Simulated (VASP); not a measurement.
**TlCl: single point with PBE**

Crystal: TlCl.

```
CELL_PARAMETERS angstrom
0.00000 3.21955 3.21955
3.21955 0.00000 3.21955
3.21955 3.21955 0.00000
ATOMIC_POSITIONS crystal
Tl 0.99867 0.00773 0.98761
Cl 0.50642 0.50327 0.49415
```

The cell comes from a database or a generator and needn't be the stable form of this composition.

The cell isn't the ideal one: atoms moved at random, drawn with an rms of 0.05 Å.

```yaml
Program: VASP 6.6.1
Task: single point
Functional: PBE
Potentials_or_basis: VASP PAW PBE potentials, release 64 (Tl_d, Cl)
Cutoff: 520 eV
k_mesh: 7 × 7 × 7
Occupations: fermi-dirac, width 0.05 eV
Spin: no spin polarisation
```

```json
{
 "Pressure": "0.8 GPa",
 "Largest force": "0.029 eV/Å",
 "Band gap on the k mesh": "2.72 eV, direct"
}
```

Forces in eV/Å, atoms in the order of the input:
```
Tl   0.004  0.028  0.006
Cl  -0.004 -0.028 -0.006
```

Levels at points of the mesh, in eV from the valence-band top:
```tsv
k point	band 7	band 8	band 9	band 10	band 11	band 12	band 13	band 14
(0.00, 0.00, 0.00)	-3.89	-1.72	-1.71	-1.71	7.02	7.02	7.03	9.09
```

Run time: 72 s on 1 thread of Intel(R) Xeon(R) 6975P-C (Granite Rapids), on a shared host, peak memory 0.34 GiB.

Caveat: spin-orbit coupling is left out, which as a rule narrows the gap of such compounds by several tenths of an eV; an odd mesh through Γ misses points on the zone boundary, where band edges often lie.
